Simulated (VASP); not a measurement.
# InSb in VASP: how settings move the PBE single point

Aim: see what changed inputs do to the PBE single point of zincblende InSb.

Code: VASP 6.6.1. PAW datasets, plane waves. (Simulation; spin polarisation is off.)

### Step 1. Starting point

The cell comes from an earlier relaxation with r2SCAN in another program.

The symmetry is F-43m (No. 216, cubic); a = 6.559 Å in the conventional setting, 35.27 Å³ an atom. Near In stand 4 Sb at 2.84 Å; near Sb stand 4 In at 2.84 Å.

Structure file:

```xyz
2
Lattice="0.0000 3.2795 3.2795 3.2795 0.0000 3.2795 3.2795 3.2795 0.0000" Properties=species:S:1:pos:R:3 pbc="T T T"
In    0.0000    0.0000    0.0000
Sb    1.6398    1.6398    1.6398
```

### Step 2. Reference

Contents of INCAR:

```
ENCUT = 520.000000
SIGMA = 0.020000
EDIFF = 1.00e-07
GGA = PE
PREC = Accurate
IBRION = -1
ISIF = 2
ISMEAR = -1
NBANDS = 16
NELM = 120
NSW = 0
LASPH = .TRUE.
LCHARG = .FALSE.
LWAVE = .FALSE.
LREAL = .FALSE.
```

Contents of KPOINTS:

```
KPOINTS created by Atomic Simulation Environment
0
Gamma
6 6 6
0 0 0
```

Contents of POSCAR:

```
In Sb
 1.0000000000000000
     0.0000000000000000    3.2795130175333780    3.2795130175333780
     3.2795130175333780    0.0000000000000000    3.2795130175333780
     3.2795130175333780    3.2795130175333780    0.0000000000000000
 In  Sb
   1   1
Cartesian
  0.0000000000000000  0.0000000000000000 -0.0000000000000000
  1.6397565087666894  1.6397565087666894  1.6397565087666894
```

A file KPOINTS_OPT adds named points for the levels; it doesn't enter the self-consistent loop.

Potentials: the recommended PBE PAW datasets, 18 valence electrons.

Command:

```bash
$ mpirun -np 1 vasp_std
```

### Step 3. Try 1

INCAR: that of step 2 with these lines changed.

```diff
@@ -15 +15,3 @@
 LREAL = .FALSE.
+AMIX = 0.2
+BMIX = 0.0001
```

Contents of KPOINTS:

```
KPOINTS created by Atomic Simulation Environment
0
Monkhorst-Pack
6 6 6
0 0 0
```

POSCAR is that of step 2.

### Step 4. Try 2

Contents of INCAR:

```
ENCUT = 520.000000
EDIFF = 1.00e-07
GGA = PE
PREC = Accurate
IBRION = -1
ISIF = 2
NBANDS = 16
NELM = 120
NSW = 0
LCHARG = .FALSE.
LWAVE = .FALSE.
LREAL = .FALSE.
ISMEAR = 0
SIGMA = 0.05
LASPH = .FALSE.
NELECT = 17
```

KPOINTS is that of step 2.

POSCAR is that of step 2.

Before running it: what results should come out? Wanted: for each run, changed; ending; energy change; pressure; electronic steps; usable.

The runs gave:

| run | changed | ending | energy change (meV/atom) | pressure (GPa) | gap on the mesh (eV; negative: overlap) | electronic steps | time | usable |
| --- | --- | --- | --- | --- | --- | --- | --- | --- |
| ref. | – | converged | 0 | 1.4 | 0.00 | 15 | 28 s | yes |
| 1 | AMIX = 0.2, BMIX = 0.0001, shifted mesh | converged | -10.9 | 1.4 | 0.61 | 15 | 34 s | yes |
| 2 | ISMEAR = 0, SIGMA = 0.05, LASPH = .FALSE., NELECT = 17 | converged | – | -19.1 | – | 13 | 15 s | no |

Of 2 altered inputs, 1 ended normally on a faulty or unsound input, 1 gave usable results. «AMIX = 0.2, BMIX = 0.0001, shifted mesh» moves the energy by -10.9 meV/atom.

**Sources of the measured values.**

InSb, zinc-blende phase: phonons, dielectric constant, electron masses and a core level

Raman scattering from bulk crystals puts the zone-centre TO mode at 180 cm⁻¹ [1] and, at room temperature in (110) backscattering, at 179.6 cm⁻¹ [2]. The LO mode lies at 190.0 cm⁻¹ in (001) backscattering [2]. A buffer layer beneath an α-Sn film gives 187 cm⁻¹ for LO [3], but this is a weak shoulder on the α-Sn peak, so the bulk line is the better reference. Thermal expansion and anharmonicity leave the room-temperature frequencies a few cm⁻¹ below those of a static harmonic lattice.

THz reflectivity of a nominally undoped bulk crystal, fitted with a Drude–Lorentz model, gives TO at 5.3 THz, LO at 5.7 THz and ε∞ = 15.8 [6]. The fitted phonon damping of 0.6 THz exceeds the LO–TO splitting [6], so the Raman lines are a sharper test of the splitting.

THz-pump, THz-probe absorption in nominally undoped InSb shows a peak at 1.2 THz after intense THz excitation, seen at 80 K [4]; a later paper describes the same feature [5] and should not be counted as independent confirmation. It is tentatively assigned to a two-phonon difference process, LO minus LA at the zone boundary [4, 5], and is not a single-phonon frequency.

Cyclotron resonance gives a band-edge electron mass of 0.013 mₑ in earlier microwave work quoted in [8]. Photoexcited electrons in a 6.5 μm layer on GaAs give about 0.0149 mₑ at 4 K, which the authors find consistent with the earlier result within experimental error [8]. In a doped 30 nm quantum well the mass is 0.025 mₑ at 4.2 K [7].

Magnetotransport in another doped 30 nm well gives 0.022 ± 0.002 mₑ [9]. Confinement and the strongly nonparabolic conduction band raise both well masses above the bulk band-edge value.

X-ray photoemission places the In 3d level (presumably the 3d5/2 component) of an InSb(100) substrate under an oxide film at 444.0 eV [10].

Sources

[1] "Mapping of Electronic Band Gap along the Axis of Single InAs/InSbxAs1-x Heterostructured Nanowire" (2016, arXiv:1607.06570)
[2] "Raman study of lattice vibrations in type II superlattice InAs/InAs1-xSbx" (2017, arXiv:1704.04770)
[3] "Controlling structural phases of Sn through lattice engineering" (2024, arXiv:2407.17609)
[4] "Impact ionization in InSb probed by THz-pump THz-probe spectroscopy" (2008, arXiv:0812.4754)
[5] "THz-pump -- THz-probe spectroscopy of semiconductors at high field strengths" (2009, arXiv:0904.2516)
[6] "2D THz spectroscopic investigation of ballistic conduction-band electron dynamics in InSb" (2019, arXiv:1901.00691)
[7] "Cyclotron-resonance-assisted photon drag effect in InSb/InAlSb quantum wells excited by terahertz radiation" (2013, arXiv:1312.0726)
[8] "Hot electron cooling in InSb probed by ultrafast time-resolved terahertz cyclotron resonance" (2021, arXiv:2109.05241)
[9] "Ballistic superconductivity and tunable π–junctions in InSb quantum wells" (2019, doi:10.1038/s41467-019-11742-4)
[10] "Electrical properties and thermal stability in stack structure of HfO2/Al2O3/InSb by atomic layer deposition" (2017, doi:10.1038/s41598-017-09623-1)

Time and hardware: 3 timed runs behind this (inputs of 2 atoms) took 15 to 34 s of wall time each, on one MPI rank of Intel Xeon Platinum 8488C. For example: PBE single point, 28 s. The hosts were shared with other jobs.
